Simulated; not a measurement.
## Al₂Ru: do energies and stresses tell the same story?

All numbers below come from DFT PBE, scalar-relativistic, plane waves, PAW.

Cutoff 420 eV; k points 10×10×10 on the computed 6-atom cell (Γ-centred); Gaussian smearing, width 0.01 eV; no spin polarisation.

Relaxed cell: Fddd, a = 4.738 Å, b = 8.053 Å, c = 8.835 Å, α = 90.00°, β = 90.00°, γ = 90.00°, 6 atoms in the primitive cell. Whether it is the stable form of this composition wasn't checked.

Energies at zero smearing and pressures from the stress tensor, at volumes with shape and atoms relaxed:
| V (Å³/atom) | E − E(first) (meV/atom) | P (GPa) |
| --- | --- | --- |
| 12.361 | 0.00 | 28.23 |
| 12.782 | -62.28 | 19.37 |
| 13.203 | -103.04 | 11.83 |
| 13.625 | -125.51 | 5.43 |
| 14.046 | -132.44 | -0.01 |
| 14.468 | -126.14 | -4.64 |
| 14.889 | -108.64 | -8.56 |
| 15.451 | -70.79 | -12.86 |

Task: Check P = −dE/dV between neighbouring volumes, and get the bulk modulus from the pressures alone.

Result: With 1 eV/Å³ = 160.2 GPa:
| middle V (Å³/atom) | −ΔE/ΔV (GPa) | mean P (GPa) |
| --- | --- | --- |
| 12.571 | 23.680 | 23.801 |
| 12.993 | 15.498 | 15.601 |
| 13.414 | 8.544 | 8.631 |
| 13.836 | 2.632 | 2.707 |
| 14.257 | -2.392 | -2.327 |
| 14.678 | -6.656 | -6.600 |
| 15.170 | -10.794 | -10.709 |

The two differ by 0.12 GPa at most. The mean of two end pressures misses the average over a step by about ΔV² P″/12, up to 0.12 GPa here; with that taken off 0.00 GPa remains. Around V = 14.046 Å³/atom, the two neighbours give B = −V ΔP/ΔV = 14.046 × 10.07 / 0.843 = 167.8 GPa, against B0 = 166.8 GPa from the Birch–Murnaghan fit of the energies.

Wall times with 6 atoms in the input, where recorded: PBE cell relaxation, 22 s on 4 threads; PBE fixed-volume relaxation (7 runs), 64 s to 3.2 min each on one thread; PBE single point, 5.8 min on one thread. They ran on various AMD EPYC, Arm Neoverse and Intel Xeon processors. This isn't a like-for-like benchmark. The hosts were shared, so the times are rough. The program was a development build.
